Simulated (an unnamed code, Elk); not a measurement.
# Band table of ZnSe

```yaml
crystal:
  lattice:
    - [3.98000, 0.00000, 0.00000]
    - [-1.99000, 3.44678, 0.00000]
    - [0.00000, 0.00000, 6.53000]
  atoms:
    - { symbol: Zn, position: [0.33333, 0.66667, 0.00000] }
    - { symbol: Zn, position: [0.66667, 0.33333, 0.50000] }
    - { symbol: Se, position: [0.33333, 0.66667, 0.38500] }
    - { symbol: Se, position: [0.66667, 0.33333, 0.88500] }
```

Atoms are numbered in the order listed.

The cell is COD entry 9008879, as deposited and not checked against the literature; nothing was relaxed.

The calculation used Elk 11.2.3 with local patches, DFT, PBE, all-electron APW+lo, Dirac cores, scalar-relativistic bands.

Sampling and basis: a Γ-centred 8×8×5 k mesh, Fermi–Dirac smearing of 0.0272 eV, R·Kmax = 8 on the mean sphere radius, lmax = 10, no spin polarisation; the unnamed code's LAPW agrees with Elk's plain run of this crystal within 0.15 eV in the gap (where the two part, Elk's levels and gaps are left out).

Path points, in fractions of the reciprocal vectors: Γ (0.000, 0.000, 0.000), M (0.500, 0.000, 0.000), K (0.333, 0.333, 0.000), A (0.000, 0.000, 0.500), L (0.500, 0.000, 0.500), H (0.333, 0.333, 0.500). Levels in eV from the valence-band top; bands 17 to 45, counted from the lowest band of the run. The gap is 1.42 eV, direct at Γ.

```
# k(1/Å) point b17 b18 b19 b20 b21 b22 b23 b24 b25 b26 b27 b28 b29 b30 b31 b32 b33 b34 b35 b36 b37 b38 b39 b40 b41 b42 b43 b44 b45
0.000 Γ -13.39 -12.60 -6.62 -6.62 -6.57 -6.57 -6.56 -6.25 -6.25 -6.19 -6.19 -6.05 -5.19 -0.90 -0.90 -0.03 -0.03 0.00 1.42 2.23 5.68 5.68 5.94 7.07 7.07 9.22 9.65 9.65 9.74
0.182 - -13.33 -12.56 -6.63 -6.61 -6.57 -6.55 -6.55 -6.26 -6.25 -6.22 -6.19 -6.04 -5.10 -1.52 -1.07 -0.83 -0.13 -0.08 2.14 2.82 5.39 5.91 6.11 6.91 7.40 8.57 9.06 9.42 10.54
0.365 - -13.16 -12.47 -6.62 -6.58 -6.55 -6.51 -6.51 -6.28 -6.25 -6.25 -6.19 -6.01 -4.88 -2.61 -2.00 -1.46 -0.39 -0.36 3.00 3.45 5.37 6.05 6.38 7.32 7.64 8.28 8.65 9.31 11.21
0.547 - -12.92 -12.36 -6.60 -6.54 -6.52 -6.45 -6.44 -6.29 -6.26 -6.24 -6.18 -5.97 -4.73 -3.47 -3.03 -1.87 -0.81 -0.70 3.30 3.48 5.38 6.17 6.64 7.80 8.31 8.60 9.47 10.03 10.73
0.729 - -12.69 -12.30 -6.58 -6.52 -6.45 -6.41 -6.36 -6.32 -6.23 -6.23 -6.18 -5.95 -4.94 -4.06 -3.34 -2.16 -1.34 -0.94 3.10 3.59 5.00 6.62 6.62 8.03 8.63 9.88 10.77 11.02 11.48
0.911 M -12.57 -12.30 -6.57 -6.51 -6.39 -6.39 -6.35 -6.31 -6.22 -6.18 -6.10 -6.07 -5.05 -4.42 -3.20 -2.27 -1.62 -1.02 3.03 3.59 4.86 6.59 6.99 7.69 8.85 10.48 11.46 11.59 12.02
1.043 - -12.56 -12.29 -6.57 -6.51 -6.39 -6.38 -6.34 -6.32 -6.22 -6.19 -6.10 -6.05 -5.02 -4.41 -3.19 -2.46 -1.66 -1.25 3.40 3.90 4.75 6.50 6.96 7.97 8.77 10.37 11.14 11.50 11.64
1.175 - -12.51 -12.30 -6.56 -6.49 -6.38 -6.36 -6.31 -6.31 -6.24 -6.21 -6.09 -6.02 -4.92 -4.40 -3.30 -2.69 -1.79 -1.71 4.34 4.38 4.66 6.62 6.88 8.44 8.51 9.77 10.19 11.33 11.86
1.306 - -12.43 -12.31 -6.56 -6.45 -6.39 -6.36 -6.29 -6.28 -6.25 -6.23 -6.07 -6.00 -4.77 -4.44 -3.67 -2.56 -2.15 -1.96 4.15 5.20 5.32 6.98 7.15 8.12 8.63 9.15 9.50 11.07 11.09
1.438 K -12.36 -12.36 -6.56 -6.41 -6.41 -6.36 -6.27 -6.27 -6.26 -6.23 -6.03 -6.03 -4.58 -4.58 -3.85 -2.29 -2.27 -2.27 4.04 5.52 5.52 7.63 7.63 7.68 8.40 8.40 9.94 10.66 10.66
1.613 - -12.49 -12.30 -6.56 -6.45 -6.40 -6.37 -6.29 -6.27 -6.27 -6.26 -6.13 -5.94 -4.79 -4.30 -3.54 -2.76 -2.07 -1.76 4.24 5.05 5.47 6.76 7.13 7.70 8.23 9.28 9.89 10.46 11.82
1.789 - -12.70 -12.30 -6.55 -6.51 -6.44 -6.43 -6.39 -6.29 -6.27 -6.25 -6.17 -5.93 -4.76 -3.79 -3.18 -2.87 -1.58 -1.22 4.45 4.76 5.05 5.80 6.73 7.43 8.23 8.69 10.27 10.90 12.20
1.964 - -12.95 -12.37 -6.58 -6.56 -6.50 -6.50 -6.44 -6.28 -6.27 -6.25 -6.18 -5.97 -4.71 -3.14 -3.01 -2.11 -0.99 -0.71 3.80 4.40 5.19 5.59 6.54 6.93 8.16 8.61 9.67 9.83 11.97
2.139 - -13.18 -12.48 -6.62 -6.58 -6.54 -6.53 -6.50 -6.27 -6.26 -6.25 -6.19 -6.01 -4.90 -2.44 -2.00 -1.42 -0.47 -0.32 3.03 3.69 5.08 6.12 6.39 6.80 8.07 8.24 8.49 9.43 11.48
2.315 - -13.34 -12.57 -6.63 -6.61 -6.56 -6.56 -6.55 -6.26 -6.25 -6.22 -6.19 -6.04 -5.11 -1.47 -1.10 -0.75 -0.14 -0.08 2.10 2.79 5.39 5.89 6.11 6.91 7.38 8.74 8.86 9.53 10.49
2.490 Γ -13.39 -12.60 -6.62 -6.62 -6.57 -6.57 -6.56 -6.25 -6.25 -6.19 -6.19 -6.05 -5.19 -0.90 -0.90 -0.03 -0.03 0.00 1.42 2.23 5.68 5.68 5.94 7.07 7.07 9.22 9.65 9.65 9.74
2.651 - -13.35 -12.66 -6.62 -6.62 -6.58 -6.58 -6.56 -6.25 -6.25 -6.22 -6.20 -6.20 -4.81 -0.85 -0.85 -0.74 -0.10 -0.10 2.06 2.31 5.73 5.73 5.75 6.91 6.91 8.71 9.80 9.91 9.91
2.811 - -13.22 -12.82 -6.61 -6.61 -6.59 -6.59 -6.55 -6.41 -6.23 -6.23 -6.21 -6.21 -4.02 -1.89 -0.70 -0.70 -0.27 -0.27 2.52 2.73 5.73 5.89 5.89 6.54 6.54 7.62 10.08 10.64 10.64
2.971 A -13.03 -13.03 -6.60 -6.60 -6.60 -6.60 -6.51 -6.51 -6.22 -6.22 -6.22 -6.22 -3.01 -3.01 -0.49 -0.49 -0.49 -0.49 2.76 2.76 6.17 6.17 6.17 6.17 6.47 6.47 10.61 10.61 11.74
3.123 - -12.99 -12.99 -6.60 -6.60 -6.59 -6.59 -6.51 -6.51 -6.22 -6.22 -6.22 -6.22 -3.04 -3.04 -0.84 -0.84 -0.59 -0.59 3.16 3.16 5.67 5.67 6.38 6.38 6.76 6.76 10.69 10.69 11.56
3.275 - -12.89 -12.89 -6.60 -6.60 -6.56 -6.56 -6.49 -6.49 -6.22 -6.22 -6.21 -6.21 -3.19 -3.19 -1.44 -1.44 -0.85 -0.85 3.74 3.74 5.28 5.28 6.85 6.85 6.92 6.92 10.65 10.65 11.26
3.427 - -12.75 -12.75 -6.59 -6.59 -6.52 -6.52 -6.46 -6.46 -6.22 -6.22 -6.20 -6.20 -3.64 -3.64 -1.74 -1.74 -1.16 -1.16 3.67 3.67 5.27 5.27 7.21 7.21 7.62 7.62 10.44 10.44 11.17
3.579 - -12.59 -12.59 -6.57 -6.57 -6.49 -6.49 -6.41 -6.41 -6.21 -6.21 -6.18 -6.18 -4.28 -4.28 -1.74 -1.74 -1.44 -1.44 3.32 3.32 5.01 5.01 8.13 8.13 8.18 8.18 10.39 10.39 11.56
3.731 - -12.47 -12.47 -6.56 -6.56 -6.46 -6.46 -6.35 -6.35 -6.20 -6.20 -6.12 -6.12 -4.84 -4.84 -1.64 -1.64 -1.63 -1.63 3.07 3.07 4.70 4.70 8.44 8.44 8.79 8.79 10.97 10.97 12.55
3.883 L -12.43 -12.43 -6.56 -6.56 -6.45 -6.45 -6.32 -6.32 -6.20 -6.20 -6.06 -6.06 -5.08 -5.08 -1.70 -1.70 -1.60 -1.60 2.98 2.98 4.57 4.57 8.50 8.50 8.93 8.93 11.63 11.63 13.51
4.014 - -12.42 -12.42 -6.55 -6.55 -6.45 -6.45 -6.32 -6.32 -6.21 -6.21 -6.05 -6.05 -5.05 -5.05 -2.03 -2.03 -1.47 -1.47 3.20 3.20 4.74 4.74 7.84 7.84 9.36 9.36 11.43 11.43 13.26
4.146 - -12.39 -12.39 -6.51 -6.51 -6.45 -6.45 -6.33 -6.33 -6.22 -6.22 -6.02 -6.02 -5.00 -5.00 -2.55 -2.55 -1.37 -1.37 3.57 3.57 5.30 5.30 7.11 7.12 9.31 9.31 11.04 11.04 12.89
4.277 - -12.36 -12.36 -6.48 -6.48 -6.45 -6.45 -6.32 -6.32 -6.24 -6.24 -5.98 -5.98 -4.96 -4.96 -2.99 -2.99 -1.31 -1.31 3.78 3.78 6.02 6.02 6.81 6.81 8.98 8.98 10.23 10.23 13.13
4.409 H -12.35 -12.35 -6.46 -6.46 -6.46 -6.46 -6.30 -6.30 -6.26 -6.26 -5.96 -5.96 -4.96 -4.96 -3.16 -3.16 -1.28 -1.28 3.82 3.82 6.11 6.11 7.01 7.01 9.29 9.29 9.33 9.33 13.27
4.584 - -12.39 -12.39 -6.49 -6.49 -6.44 -6.44 -6.35 -6.35 -6.23 -6.23 -6.02 -6.02 -4.86 -4.86 -2.91 -2.91 -1.34 -1.34 3.83 3.83 6.08 6.08 6.83 6.83 8.25 8.25 10.88 10.88 13.29
4.760 - -12.50 -12.50 -6.52 -6.52 -6.45 -6.45 -6.43 -6.43 -6.22 -6.22 -6.13 -6.13 -4.47 -4.47 -2.35 -2.35 -1.50 -1.50 3.97 3.97 5.72 5.72 6.73 6.73 7.83 7.83 11.29 11.29 12.94
4.935 - -12.67 -12.67 -6.56 -6.56 -6.51 -6.51 -6.46 -6.46 -6.22 -6.22 -6.19 -6.19 -3.86 -3.86 -1.76 -1.76 -1.56 -1.56 4.20 4.20 5.24 5.24 6.52 6.52 7.98 7.98 10.61 10.61 11.65
5.111 - -12.85 -12.85 -6.60 -6.60 -6.55 -6.55 -6.49 -6.49 -6.22 -6.22 -6.21 -6.21 -3.28 -3.28 -1.54 -1.54 -1.04 -1.04 4.06 4.06 5.06 5.06 6.63 6.63 7.35 7.35 10.59 10.59 11.19
5.286 - -12.98 -12.98 -6.60 -6.60 -6.59 -6.59 -6.51 -6.51 -6.22 -6.22 -6.22 -6.22 -3.05 -3.05 -0.93 -0.93 -0.63 -0.63 3.27 3.27 5.57 5.57 6.45 6.45 6.79 6.79 10.71 10.71 11.47
5.461 A -13.03 -13.03 -6.60 -6.60 -6.60 -6.60 -6.51 -6.51 -6.22 -6.22 -6.22 -6.22 -3.01 -3.01 -0.49 -0.49 -0.49 -0.49 2.76 2.76 6.17 6.17 6.17 6.17 6.47 6.47 10.61 10.61 11.74
```

Wall-clock with 4 atoms in the input: unnamed code, 2.4 min, on one thread (processor not recorded). The unnamed code was a development build.
